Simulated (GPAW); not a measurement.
# MgSe (F-43m) in GPAW: notebook

Aim: see how the results for MgSe move with the level of theory and the settings. Levels: PBE, PBEsol. Tasks: single point.

Program: GPAW 26.7.0. These are calculated values, not measurements. Logs are shortened: lines on timing, memory, paths and dates and some standing lists are left out, and cuts for length are marked. The log counts tension as positive stress, the text compression.

### 1 The crystal as given

It takes space group F-43m (No. 216, cubic). The conventional cell has a = 5.938 Å, b = 5.938 Å, c = 5.938 Å, α = 90.00°, β = 90.00°, γ = 90.00°. Se (site symmetry -43m) is surrounded by 4 Mg at 2.57 Å. Mg (site symmetry -43m) is surrounded by 4 Se at 2.57 Å.

The cell comes from a database or a generator and needn't be the stable form of this composition.

### 2 Single point, PBE

Input file run.py:

```python
from ase import Atoms
from ase.dft.bandgap import bandgap
from ase.io import write
from ase.units import GPa
from gpaw import GPAW, PW

atoms = Atoms(['Se', 'Mg'],
              cell=[[0.0, 2.9689276942, 2.9689276942],
                    [2.9689276942, 0.0, 2.9689276942],
                    [2.9689276942, 2.9689276942, 0.0]],
              scaled_positions=[[0.75, 0.75, 0.75],
                                [0.0, 0.0, 0.0]],
              pbc=True)

calc = GPAW(mode=PW(550),
            xc='PBE',
            kpts={'size': (6, 6, 6), 'gamma': True},
            occupations={'name': 'fermi-dirac', 'width': 0.05},
            setups={'Mg': '2'},
            nbands=-8,
            maxiter=120,
            txt='gpaw.txt')
atoms.calc = calc
energy = atoms.get_potential_energy()
forces = atoms.get_forces()
stress = atoms.get_stress()
calc.write('gs.gpw')
write('result.traj', atoms)
print(f'Energy: {energy:.6f} eV')
print('Forces (eV/A):')
print(forces.round(4))
print('Stress (GPa):', (stress / GPa).round(3))
print('Fermi level:', round(calc.get_fermi_level(), 4), 'eV')
print(f'Gap: {bandgap(calc)[0]:.4f} eV, direct: {bandgap(calc, direct=True)[0]:.4f} eV')
```

Potentials or basis: GPAW PAW data sets (gpaw-data 1.2.1), other valence, pw.

Started as:

```bash
> OMP_NUM_THREADS=1 python run.py
```

gpaw.txt:

```text
__  _  _
 | _ |_)|_||  |
 |__||  | ||/\| - 26.7.0

Input parameters:
  mode=PW(ecut=550.0),
  kpts=MonkhorstPack(size=(6, 6, 6), gamma=True),
  maxiter=120,
  nbands=-8,
  occupations=Occupations(name='fermi-dirac', width=0.05),
  setups={'Mg': '2'},
  xc=XC(name='PBE')

Diagonalizing LCAO Hamiltonian
Converting LCAO to pw mode

                     Se

       Mg

Atoms  # Å, Bohr magnetons
|   | symbol |        x |        y |        z |    initial magnetic moments |
|---|--------|----------|----------|----------|-----------------------------|
| 0 |     Se | 4.453392 | 4.453392 | 4.453392 | ( 0.0000,  0.0000,  0.0000) |
| 1 |     Mg | 0.000000 | 0.000000 | 0.000000 | ( 0.0000,  0.0000,  0.0000) |

Unit cell  # Å
| periodic |        x |        y |        z |  lengths |    angles |
|----------|----------|----------|----------|----------|-----------|
|      yes | 0.000000 | 2.968928 | 2.968928 | 4.198698 | 60.000000 |
|      yes | 2.968928 | 0.000000 | 2.968928 | 4.198698 | 60.000000 |
|      yes | 2.968928 | 2.968928 | 0.000000 | 4.198698 | 60.000000 |

Number of symmetries: 24
Symmetry operations  # r_c * U_cc + t_c -> r_c
|    | kind |            matrix            |
|----|------|------------------------------|
|  0 |  E   |  1, 0, 0,  0, 1, 0,  0, 0, 1 |
|  1 |  σ   |  1, 0, 0,  0, 0, 1,  0, 1, 0 |
|  2 |  σ   |  1, 0,-1,  0, 1,-1,  0, 0,-1 |
|  3 |  C3  |  1, 0,-1,  0, 0,-1,  0, 1,-1 |
|  4 |  C3  |  1,-1, 0,  0,-1, 1,  0,-1, 0 |
|  5 |  σ   |  1,-1, 0,  0,-1, 0,  0,-1, 1 |
|  6 |  σ   |  0, 1, 0,  1, 0, 0,  0, 0, 1 |
|  7 |  C3  |  0, 1, 0,  0, 0, 1,  1, 0, 0 |
|  8 |  C2  |  0, 1,-1,  1, 0,-1,  0, 0,-1 |
|  9 |  S4  |  0, 1,-1,  0, 0,-1,  1, 0,-1 |
| 10 |  C3  |  0, 0, 1,  1, 0, 0,  0, 1, 0 |
| 11 |  σ   |  0, 0, 1,  0, 1, 0,  1, 0, 0 |
| 12 |  S4  |  0, 0,-1,  1, 0,-1,  0, 1,-1 |
| 13 |  C3  |  0, 0,-1,  0, 1,-1,  1, 0,-1 |
| 14 |  S4  |  0,-1, 1,  1,-1, 0,  0,-1, 0 |
| 15 |  C2  |  0,-1, 1,  0,-1, 0,  1,-1, 0 |
| 16 |  C3  |  0,-1, 0,  1,-1, 0,  0,-1, 1 |
| 17 |  S4  |  0,-1, 0,  0,-1, 1,  1,-1, 0 |
| 18 |  S4  | -1, 1, 0, -1, 0, 1, -1, 0, 0 |
| 19 |  C3  | -1, 1, 0, -1, 0, 0, -1, 0, 1 |
| 20 |  C3  | -1, 0, 1, -1, 1, 0, -1, 0, 0 |
| 21 |  S4  | -1, 0, 1, -1, 0, 0, -1, 1, 0 |
| 22 |  σ   | -1, 0, 0, -1, 1, 0, -1, 0, 1 |
| 23 |  C2  | -1, 0, 0, -1, 0, 1, -1, 1, 0 |

BZ-sampling:
  Number of BZ points: 216
  Number of IBZ points: 16

  Monkhorst-Pack size: [6, 6, 6]
  Monkhorst-Pack shift: [0.08333333333333333, 0.08333333333333333, 0.08333333333333333]

K-points  # in reciprocal-cell coordinates
|     |                                coordinates |     weight |
|-----|--------------------------------------------|------------|
|   0 | (  0.00000000,   0.00000000,   0.00000000) | 0.00462963 |
|   1 | (  0.16666667,   0.16666667,   0.00000000) | 0.02777778 |
|   2 | (  0.16666667,   0.16666667,   0.16666667) | 0.03703704 |
|   3 | (  0.33333333,   0.16666667,   0.16666667) | 0.05555556 |
|   4 | (  0.33333333,   0.33333333,  -0.33333333) | 0.05555556 |
|   5 | (  0.33333333,   0.33333333,   0.00000000) | 0.02777778 |
|   6 | (  0.33333333,   0.33333333,   0.16666667) | 0.11111111 |
|   7 | (  0.33333333,   0.33333333,   0.33333333) | 0.03703704 |
|   8 | (  0.50000000,   0.33333333,  -0.33333333) | 0.11111111 |
|   9 | (  0.50000000,   0.33333333,  -0.16666667) | 0.05555556 |
| ... |                                            |            |
|  15 | (  0.50000000,   0.50000000,   0.50000000) | 0.01851852 |

Plane wave coefficients: 1544
Cutoff: 550.0 eV

Spin-components: 1 (collinear spins)
Bands:           12
Projectors:      8
Spin-degeneracy: 2
Datatype:        complex128

Parallelization:
  kpt:    1
  domain: 1
  band:   1

Density:
  Valence electrons: 8.0
  Components: 1
  Grid points: [24 24 24]
  Charge: 0.0  # |e|

Potential:
  Grid points: [24 24 24]

species:
  Se:
    name:    Selenium
    Z:       34.0
    valence: 6
    core:    28
    charge:  0.0  # [|e|]
    compensation charges:
      type: gauss
      rc: 0.27  # [Å]
      lmax: 2
    cutoffs:
      filter: 1.77  # [Å]
      core: 2.67  # [Å]
    projectors
    | kind |    occ | energy [eV] | rcut [Å] |
    |------|--------|-------------|----------|
    |   4s |  2.000 |     -17.277 |    0.847 |
    |   4p |  4.000 |      -6.512 |    1.005 |
    |    s |        |       9.935 |    0.847 |
    |    p |        |      20.699 |    1.005 |
    |    d |        |       0.000 |    0.847 |

    Using partial waves for Se as LCAO basis

  Mg:
    name:    Magnesium
    Z:       12.0
    valence: 2
    core:    10
    charge:  0.0  # [|e|]
    compensation charges:
      type: gauss
      rc: 0.32  # [Å]
      lmax: 2
    cutoffs:
      filter: 1.86  # [Å]
      core: 2.86  # [Å]
    projectors
    | kind |    occ | energy [eV] | rcut [Å] |
    |------|--------|-------------|----------|
    |   3s |  2.000 |      -4.705 |    1.005 |
    |   3p |  0.000 |      -1.330 |    1.058 |
    |    s |        |      22.506 |    1.005 |

    Using partial waves for Mg as LCAO basis

Reference energy: -71553.177009  # eV

eigensolver:
  PPCG
  Converge bands: occupied
  niter=2

density mixing:
  MSR1-Mixer
  Pratt-step length: 0.05
  Maximum mixing coefficient: 0.75
  Old densities: 10
  SVD Regularization: 0.005
  Good broyden scale: 1.0
  Trust region scale: 1.0
  Backstep threshold: 4.0
  History deletion threshold: 6.0
  Fourier metric: weight=20.0, sigma=0.015

occupation numbers:
  Fermi-Dirac:
    width: 0.0500  # eV

poisson solver:
  ecut: 4400.0  # eV

xc functional:
  name: PBE with 2 nearest neighbor stencil

convergence criteria:
- Maximum [total energy] change in last 3 cyles: 0.0005 eV / valence electron
- Maximum integral of absolute [dens]ity change: 0.0001 electrons / valence electron
- Maximum integral of absolute [eigenst]ate change: 4e-08 eV^2 / valence electron
maximum number of iterations: 120

SCF iterations
|iter     | |      energy | eigst |  dens |
|---------|-|-------------|-------|-------|
|iter:   1| |   -7.726612 | -0.63 |       |
|iter:   2| |   -7.669941 | -2.59 | -0.81 |
|iter:   3| |   -7.445483 | -1.85 | -0.85 |
|iter:   4| |   -7.450688 | -3.45 | -1.45 |
|iter:   5| |   -7.452040 | -4.25 | -1.87 |
|iter:   6| |   -7.452059c| -5.68 | -2.98 |
|iter:   7| |   -7.452063c| -6.88 | -3.38 |
|iter:   8| |   -7.452063c| -7.61c| -4.59c|

Converged in 8 steps
Energy contributions relative to reference atoms: (reference = -71553.177009)

Energy contributions:
  Kinetic:          12.057964
  Coulomb:         -10.756099
  Zero:             -0.006682
  External:          0.000000
  Xc:               -8.747246
  Entropy:          -0.000000
  Spinorbit:         0.000000
  ----------------------------
  Free energy:      -7.452063
  Extrapolated:     -7.452063

dipole moment: (-5.372383, -5.372383, -5.372383)  # |e|*Ang

Fermi level: 3.092
Eigenvalues  # (at kpt = [0.000, 0.000, 0.000])
| band index |      eig [eV] | occ [0-2] |
|------------|---------------|-----------|
|          0 |        -9.560 |     2.000 |
|          1 |         2.075 |     2.000 |
|          2 |         2.075 |     2.000 |
|          3 |         2.075 |     2.000 |
|          4 |         4.706 |     0.000 |
|          5 |         9.159 |     0.000 |
|          6 |         9.159 |     0.000 |
|          7 |         9.159 |     0.000 |
|          8 |        12.542 |     0.000 |
|          9 |        12.542 |     0.000 |
|         10 |        13.748 |     0.000 |
|         11 |        14.690 |     0.000 |

Gap: 2.630 eV
Transition (v -> c):
  (s=0, k=0, n=3, [0.00, 0.00, 0.00]) -> (s=0, k=0, n=4, [0.00, 0.00, 0.00])
No difference between direct/indirect transitions

Forces  # eV/Ang
|       x |        y |        z |
|---------|----------|----------|
| 0.00000 | -0.00000 | -0.00000 |  # Se   0
| 0.00000 | -0.00000 | -0.00000 |  # Mg   1

Stress tensor  # eV/Ang^3
|         x |         y |         z |
|-----------|-----------|-----------|
| -0.009898 |  0.000000 | -0.000000 |
|  0.000000 | -0.009898 | -0.000000 |
| -0.000000 | -0.000000 | -0.009898 |

# Writing to gs.gpw (mode='')
```

Run time: 6.5 s. Hardware: 1 thread of Arm Neoverse V1, shared host; peak memory 0.14 GiB.

These settings aren't checked as converged: the numbers below hold their error.

Results:

```
Free energy            : -7.4521 eV
Pressure               : 1.6 GPa
Band gap on the k mesh : 2.63 eV, direct
```

Caveat: the cutoff is short for stress and forces, so pressures can be off by a GPa or more.

### 3 Single point, PBEsol

Changes to run.py since step 2:

```diff
@@ -4,3 +4,5 @@
 from ase.units import GPa
-from gpaw import GPAW, PW
+from gpaw import GPAW, PW, setup_paths
+
+setup_paths.insert(0, '.')
 
@@ -14,8 +16,7 @@
 
-calc = GPAW(mode=PW(550),
-            xc='PBE',
+calc = GPAW(mode=PW(650),
+            xc='PBEsol',
             kpts={'size': (6, 6, 6), 'gamma': True},
             occupations={'name': 'fermi-dirac', 'width': 0.05},
-            setups={'Mg': '2'},
-            nbands=-8,
+            nbands=16,
             maxiter=120,
```

Potentials or basis: PAW data sets generated in the run's folder for this functional, pw.

Started as:

```bash
> gpaw-setup -f PBEsol Mg Se
> OMP_NUM_THREADS=1 python run.py
```

Run time: 10 s. Hardware: 1 thread of Arm Neoverse V1, shared host; peak memory 0.15 GiB.

It converged, with:

- Free energy: -8.1021 eV
- Pressure: 0.0 GPa
- Band gap on the k mesh: 2.53 eV, direct

Levels at points of the mesh, in eV from the valence-band top:
```tsv
k point	band 4	band 5	band 6	band 7	band 8	band 9	band 10	band 11	band 12
(0.00, 0.00, 0.00)	-41.12	-11.63	0.00	0.00	0.00	2.53	7.08	7.08	7.08
(0.50, 0.50, 0.00)	-41.12	-10.88	-2.97	-1.12	-1.12	3.29	4.83	10.64	11.21
(0.50, 0.50, 0.50)	-41.12	-11.06	-3.25	-0.37	-0.37	4.15	6.87	6.87	8.03
```

Caveat: the cutoff is short for stress and forces, so pressures can be off by a GPa or more.
